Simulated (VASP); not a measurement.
The system is CaMn2P2.

```
CELL_PARAMETERS angstrom
3.79455 0.00000 0.00000
-1.89728 3.28618 0.00000
0.00000 0.00000 6.78174
ATOMIC_POSITIONS crystal
Mn 0.66667 0.33333 0.38335
Mn 0.33333 0.66667 0.61665
Ca 0.00000 0.00000 0.00000
P 0.33333 0.66667 0.28199
P 0.66667 0.33333 0.71801
```

The cell is a database's computed one.

- Program: VASP 6.6.1
- Task: relaxation of cell and atoms
- Functional: PBE
- Dispersion: D3(BJ)
- Potentials or basis: VASP PAW PBE potentials, release 64 (Mn_pv, Ca_sv, P)
- Cutoff: 600 eV
- k mesh: 6 × 6 × 3
- Occupations: fermi-dirac, width 0.05 eV
- Spin: collinear spin, ferromagnetic start
- Starting moments: [4.0, 4.0, 0.0, 0.0, 0.0] μB

At the start: pressure -4.0 GPa; volume 16.91 Å³/atom.

Question: How do energy, volume and symmetry change on relaxing?

Answer: Over 8 steps the energy falls by 9.0 meV/atom and the volume is 16.22 Å³/atom (-4.1 %); space group P-3m1 (No. 164, to 0.05 Å); moment 3.64 μB per cell.

Step by step:
| step | energy change (eV) | largest force (eV/Å) | pressure (GPa) | volume (Å³) |
| --- | --- | --- | --- | --- |
| 1 | 0.0000 | 0.0724 | -3.97 | 84.57 |
| 2 | -0.0280 | 0.2965 | 2.53 | 79.54 |
| 3 | -0.0426 | 0.1617 | -0.03 | 81.32 |
| 4 | -0.0443 | 0.0457 | 0.01 | 81.11 |
| 5 | -0.0443 | 0.0524 | 0.01 | 81.13 |
| 6 | -0.0448 | 0.0228 | -0.01 | 81.10 |
| 7 | -0.0448 | 0.0218 | -0.04 | 81.06 |
| 8 | -0.0449 | 0.0048 | -0.04 | 81.08 |

Final structure:
```
Mn Ca P
1.0
     3.74126    0.00000    0.00000
    -1.87063    3.24002    0.00000
     0.00000    0.00000    6.68888
Mn Ca P
2 1 2
Direct
  0.66667 0.33333 0.38334
  0.33333 0.66667 0.61666
  0.00000 0.00000 0.00000
  0.33333 0.66667 0.28038
  0.66667 0.33333 0.71962
```

Caveat: only a ferromagnetic start was run, and an antiferromagnetic order may lie lower in energy; pairwise dispersion overbinds metals, which lowers pressure and volume.

The PBE+D3(BJ) cell relaxation behind this (5 atoms in its input) needed 7.3 min of wall time on one MPI rank of AMD EPYC 9R45 (Zen 5). Launch command: `mpirun -np 1 vasp_std > vasp.out`. The host was shared with other jobs, which can slow a run.
